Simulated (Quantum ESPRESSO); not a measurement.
## SnS in Quantum ESPRESSO: the effect of functional

The system is SnS.

```xyz
2
Lattice="0.0000 2.9000 2.9000 2.9000 0.0000 2.9000 2.9000 2.9000 0.0000" Properties=species:S:1:pos:R:3 pbc="T T T"
Sn    2.9000    2.9000    2.9000
S     0.0000    0.0000    0.0000
```

Measurements of this composition are mostly on another form, of space group No. 62.

Alike in all runs:

* Program: Quantum ESPRESSO 7.5
* Task: dielectric tensor
* Cutoff: 925 eV
* Density cutoff: 7401 eV
* k mesh: 6 × 6 × 6, shifted
* Occupations: fermi-dirac, width 0.05 eV
* Spin: no spin polarisation

Problem. One run gave: pressure -3.3 GPa; dielectric constant 31.29 mean. Which functional did it use?
A. LDA
B. BLYP
C. PBEsol
D. WC
E. AM05

Solution. A.

| functional | potentials or basis | pressure (GPa) | dielectric constant (mean) |
| --- | --- | --- | --- |
| LDA | GBRV 1.5 LDA | -3.3 | 31.29 |
| PBEsol | GBRV 1.5 PBEsol | -1.8 | 31.43 |
| WC | GBRV 1.5 PBE | -1.6 | 31.55 |
| BLYP | GBRV 1.5 PBE | 5.6 | 24.96 |
| AM05 | GBRV 1.5 PBE | -1.3 | 30.10 |

Caveats: the potentials were made for another functional, which shifts forces and pressure (some runs); the cell is more than 3 GPa from zero pressure, which shifts response properties (some runs).

Time and hardware: 5 timed runs behind this (inputs of 2 atoms) took 5.8 to 6.2 min of wall time each (median 6.1 min), on one thread of Arm Neoverse V2. The hosts were shared, so the times are rough.
